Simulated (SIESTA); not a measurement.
Crystal: Ge3Sb2Te6.

```xyz
11
Lattice="6.7802 -3.0481 0.0000 6.7802 3.0481 0.0000 -2.6422 0.0000 8.1547" Properties=species:S:1:pos:R:3 pbc="T T T"
Te   10.8546    0.0000    1.4329
Te    9.5545    0.0000    5.3493
Te    6.7802    0.0000    0.0000
Te    0.0636    0.0000    6.7217
Te    5.4591    0.0000    4.0773
Te    1.3637    0.0000    2.8054
Sb    6.8346    0.0000    6.8252
Sb    4.0836    0.0000    1.3295
Ge    2.6909    0.0000    5.4494
Ge   -1.3211    0.0000    4.0773
Ge    8.2273    0.0000    2.7053
```

The cell comes from a database or a generator and needn't be the stable form of this composition.

* Program: SIESTA 5.4.2
* Task: single point
* Functional: PBE
* Potentials or basis: PseudoDojo 0.4 standard (PBE files)
* Basis: DZP (energy shift 0.003 Ry; two zetas on semicore shells)
* Grid cutoff: 800 Ry
* Energy shift: 0.003 Ry
* k mesh: 5 × 5 × 4
* Occupations: fermi-dirac, width 0.05 eV
* Spin: no spin polarisation

On this cell: pressure 1.3 GPa; largest force 0.236 eV/Å; band gap on the k mesh none (metal or under the smearing width).

The same run follows on a disturbed copy (atoms moved at random, drawn with an rms of 0.05 Å):

```
Te Sb Ge
1.0
     6.78022   -3.04807    0.00000
     6.78022    3.04807    0.00000
    -2.64222    0.00000    8.15466
Te Sb Ge
6 2 3
Cartesian
  10.8678 0.0320 1.4141
  9.5382 0.0145 5.3744
  6.7855 0.0229 0.0002
  0.0832 0.0285 6.7546
  5.4859 0.0325 4.0640
  1.3077 -0.0344 2.7950
  6.8489 0.0095 6.8327
  4.0631 -0.0155 1.2954
  2.7255 -0.0123 5.4404
  -1.3042 0.0227 4.1165
  8.2441 0.0534 2.7272
```

Problem. What changes?

Solution. The energy (extrapolated to zero smearing) moves by +1.8 meV/atom; pressure 1.2 GPa; largest force 0.295 eV/Å; band gap on the k mesh none (metal or under the smearing width).

Forces on the atoms (eV/Å):
```
Te   0.221 -0.132  0.079
Te   0.127 -0.024  0.028
Te  -0.086  0.017  0.034
Te  -0.265 -0.056 -0.116
Te  -0.126 -0.020  0.052
Te   0.149  0.148 -0.051
Sb  -0.053  0.020 -0.096
Sb   0.136  0.114  0.211
Ge   0.036  0.020 -0.089
Ge  -0.040 -0.020 -0.084
Ge  -0.099 -0.067  0.032
```

Stress tensor (GPa, compression positive):
```
 1.26  0.01 -0.22
 0.01  1.38 -0.06
-0.22 -0.06  1.08
```

Caveats: the basis of atomic orbitals isn't converged, which shifts pressures, moduli and gaps.

Timing: of two timed runs behind this (PBE single point; inputs of 11 atoms), the shorter needed 8.7 min of wall time and the longer 14 min, on one thread of AMD EPYC 7R43 (Zen 3). Launch command: `siesta < Ge3Sb2Te6.fdf > Ge3Sb2Te6.out 2>&1`. The hosts were shared with other jobs.
